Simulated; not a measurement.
# From PbClF to PbBrF

```
CELL_PARAMETERS angstrom
4.12460 0.00000 0.00000
0.00000 4.12460 0.00000
0.00000 0.00000 7.48941
ATOMIC_POSITIONS crystal
Pb 0.00000 0.50000 0.19500
Pb 0.50000 0.00000 0.80500
F 0.00000 0.00000 0.00000
F 0.50000 0.50000 0.00000
Cl 0.00000 0.50000 0.65000
Cl 0.50000 0.00000 0.35000
```

All energies were calculated with an electronic-structure code (r2SCAN; 500 eV; 6×6×4 Γ-centred mesh; fermi-dirac occupations of width 0.100 eV). Spin: none. Single points at fixed atoms.

Now every Cl is replaced by Br on the same fractional sites, and the cell goes from 21.24 to 22.39 Å³ an atom (a = 4.198 Å, b = 4.198 Å, c = 7.622 Å, α = 90.00°, β = 90.00°, γ = 90.00°; 6×6×4 Γ-centred mesh, fermi-dirac occupations of width 0.125 eV).

What changes?

The runs give:

```tsv
quantity	PbClF	PbBrF
gap on the mesh (eV)	3.74	3.03
pressure (GPa)	-1.3	-0.4
formation energy (eV/atom)	-2.027	-1.858
```

Mean Bader charges in e: Cl -0.72 becomes Br -0.65; Pb +1.52 → +1.45, F -0.80 → -0.80. Br is less electronegative than Cl (Pauling 2.96 against 3.16), and the charges barely move. The gap on the mesh goes from 3.74 to 3.03 eV. At these unrelaxed cells the formation energy of PbClF is the lower, by 0.17 eV an atom.

Origins: PbClF, a known structure type with other elements put in, at an estimated volume; PbBrF, a database entry at a slightly scaled volume. An invented cell need not be a known compound.

Caveats: atoms and cells are not relaxed; no spin-orbit coupling, which can shift gaps by tenths of an eV; pressure is positive in compression; a dash marks a value that doesn't apply or isn't given.

Time and hardware: of two timed runs behind this (inputs of 6 atoms), the shorter needed 37 s of wall time and the longer 40 s, on one thread (processor not recorded). The program was a development build.
